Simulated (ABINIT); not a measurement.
A run of ABINIT 10.8.3 (patched build) is set up as follows.

The input run.abi:

```
# Pseudopotentials
pp_dirpath "./"
pseudos "Rh.GGA_PBE-JTH.xml, Ti.GGA_PBE-JTH.xml"

# Structure
acell 3*1.0
rprim
     5.6465016604     0.0000000000     0.0000000000
     0.0000000000     5.6465016604     0.0000000000
     0.0000000000     0.0000000000     6.3305825175
ntypat 2
znucl 45 22
natom 2
typat 1 2
xred
     0.0000000000     0.0000000000     0.0000000000
     0.5000000000     0.5000000000     0.5000000000

# Plane-wave basis
ecut 517.016339 eV
pawecutdg 38.0

# k points
kptopt 1
ngkpt 9 9 8
nshiftk 1
shiftk 0.0 0.0 0.0

# Exchange and correlation
ixc -497498
usekden 1
pawxcdev 0

# Bands and occupations
nband 19
occopt 3
tsmear 0.05 eV

# SCF cycle
nstep 100
tolvrs 1.0e-7

# Output
iomode 3
prtwf 0
prtden 0
prteig 0
prtebands 0
enunit 1
```

Potentials or basis: JTH PAW PBE v2.0.

Launch:

```bash
$ abinit run.abi > log 2>&1
```

Question: Estimate the pressure.

Answer: -3.2 GPa.

Question: Estimate the band gap on the k mesh.

Answer: None (metal or under the smearing width).

Stress tensor (GPa, compression positive):
```
-4.25  0.00  0.00
 0.00 -4.25  0.00
 0.00  0.00 -1.18
```

Caveat: the PAW data sets were made with another functional, which shifts forces and pressure a little.

The r2SCAN single point behind this (2 atoms in its input) took 2.7 min on one thread of Arm Neoverse V2. The host was shared, so the time is rough.
